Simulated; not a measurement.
NiPt:

```
CELL_PARAMETERS angstrom
1.35360 0.78150 4.22965
-1.35360 0.78150 4.22965
0.00000 -1.56300 4.22965
ATOMIC_POSITIONS crystal
Pt 0.50000 0.50000 0.50000
Ni 0.00000 0.00000 0.00000
```

The cell comes from a database or a generator and needn't be the stable form of this composition.

Base run:

| Quantity | Value |
| --- | --- |
| Program | unnamed code |
| Functional | PBEsol |
| Potentials or basis | all-electron LAPW, scalar-relativistic |
| Cutoff | 289 eV (chosen from the basis error) |
| Basis error allowed | 0.001 eV/atom |
| k mesh | 11 × 11 × 11 |
| Occupations | fermi-dirac, width 0.05 eV |
| Spin | collinear spin, ferromagnetic start |
| Starting moments | [0.0, 1.0] μB |
| Hubbard terms | Ni d U = 4 eV, Pt d U = 4 eV |

Its results: band gap on the k mesh none (metal or under the smearing width); pressure -0.2 GPa; net moment 1.18 μB per cell; site moments Pt +0.16; Ni +1.07 μB.

The run is repeated on the same cell with these changes: hubbard terms from Ni d U = 4 eV, Pt d U = 4 eV to Ni d U = 8 eV, Pt d U = 8 eV. What comes out?

Band gap on the k mesh none (metal or under the smearing width); pressure 8.9 GPa; net moment 1.32 μB per cell; site moments Pt +0.04; Ni +1.33 μB.

Caveats: the magnetic state may not be the lowest; U is the effective U less J, on atomic orbitals that reach past the spheres; the U is typed as a test and isn't derived for this compound.

Of two timed runs behind this (inputs of 2 atoms), the shorter took 2.5 min of wall time and the longer 3.9 min, on 2 threads of Arm Neoverse V1. Launch command: `dft run input.yaml --threads 2 --pin off --max-ram 6144MiB --backend cpu --events-out ev --progress --plain --runs-dir out`. The hosts were shared, so the times are rough. The program was a development build.
